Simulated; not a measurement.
Predict the output of the script below (the DFT code, driven from Python).

Script `formation_in3bi.py`:
```python
"""Heat of formation of In3Bi at zero temperature, after relaxing cells and atoms."""

from collections import Counter
import warnings

import dft as az
import numpy as np

PHASES = {
    "In3Bi": (
        [(4.850761, 0.0, 0.0), (0.0, 4.850761, 0.0), (0.0, 0.0, 4.850761)],
        [
            ("In", (0.0, 0.5, 0.5)),
            ("In", (0.5, 0.0, 0.5)),
            ("In", (0.5, 0.5, 0.0)),
            ("Bi", (0.0, 0.0, 0.0)),
        ],
    ),
    "In": (
        [(-1.62547, 1.62547, 2.4737), (1.62547, -1.62547, 2.4737), (1.62547, 1.62547, -2.4737)],
        [
            ("In", (0.0, 0.0, 0.0)),
        ],
    ),
    "Bi": (
        [(2.2675, 1.309142, 3.938), (-2.2675, 1.309142, 3.938), (0.0, -2.618283, 3.938)],
        [
            ("Bi", (0.234, 0.234, 0.234)),
            ("Bi", (0.766, 0.766, 0.766)),
        ],
    ),
}


def build(vectors, sites):
    crystal = az.Crystal(lattice=az.Lattice.of(vectors))
    for symbol, position in sites:
        crystal = crystal.atom(symbol, position)
    return crystal


def solve(name, crystal):
    calc = (
        crystal.calculation()
        .functional("r2scan")
        .accuracy("medium")
        .scf(tolerance=1e-09, extra_bands=12)
        .basis(750, density_ratio=4)
        .kpoints(spacing=0.26)
        .occupations("cold", width=0.1)
        .stress()
    )
    calc = calc.relax(force_tolerance=0.03, cell=True)
    return calc.run(threads=1)


def counts(outcome):
    return Counter(site.symbol for site in outcome.lattice.sites)

def formation_energy(outcome, mu):
    n = counts(outcome)
    return (outcome.report["energy_sigma0_ev"] - sum(k * mu[element] for element, k in n.items())) / sum(n.values())


def volume_per_atom(outcome):
    return abs(np.linalg.det(outcome.lattice.cell_ang)) / len(outcome.lattice.sites)

warnings.simplefilter("ignore", az.DeckWarning)

phases = {name: build(*cell) for name, cell in PHASES.items()}

done = {name: solve(name, crystal) for name, crystal in phases.items()}

# chemical potentials of the elements at zero temperature
references = {"In": "In", "Bi": "Bi"}
mu = {element: done[name].report["energy_sigma0_ev"] / len(done[name].lattice.sites) for element, name in references.items()}

target = done["In3Bi"]
heat = formation_energy(target, mu)
for element, value in mu.items():
    print(f"mu({element}) = {value:.4f} eV from {references[element]}, {volume_per_atom(done[references[element]]):.2f} A^3/atom")
print(f"formation energy of In3Bi: {heat:.4f} eV/atom = {96.4853 * heat:.1f} kJ/mol of atoms")
```

`python formation_in3bi.py` gives:
```text
RunWarning: on these k-points the computed levels leave a gap of 0.2589 eV at the electron count, 2.6 widths of the cold smearing (0.1000 eV); against the step filling of these same bands (every [...]
mu(In) = -5611.8181 eV from In, 26.26 A^3/atom
mu(Bi) = -12411.0658 eV from Bi, 36.41 A^3/atom
formation energy of In3Bi: 0.0812 eV/atom = 7.8 kJ/mol of atoms
```
(Warnings from the package without file and line, shortened, repeats left out.)

The formation energy is +0.081 eV an atom (+7.8 kJ per mole of atoms), so In3Bi lies above the reference phases.

Notes:
- These settings explore the input space; cutoff and mesh may be short of convergence.
- For the metals among these phases the mesh is modest: differences between phases can be off by up to 40 meV an atom.
- The program warned that this SCF threshold is loose for forces or stresses.
- Spin-orbit coupling, which matters for elements this heavy, is left out.
- The cells come from databases of deposited and of computed structures, and not all need be stable phases.
- The compound is the structure given, not necessarily its lowest; energies are at zero temperature, with no correction for gases. A semilocal functional's error on such energies is often 0.05 to 0.1 eV an atom, and 0.1 to 0.3 eV against gases such as O2 or F2.
- The script silences the warnings on its input, which a real study should read.
- Hardware and time: 2.7 min on 1 thread of Arm Neoverse V1, with other jobs on the host, peak memory 0.99 GiB.

(Lines on the test bed's own set-up are left out of the output.)
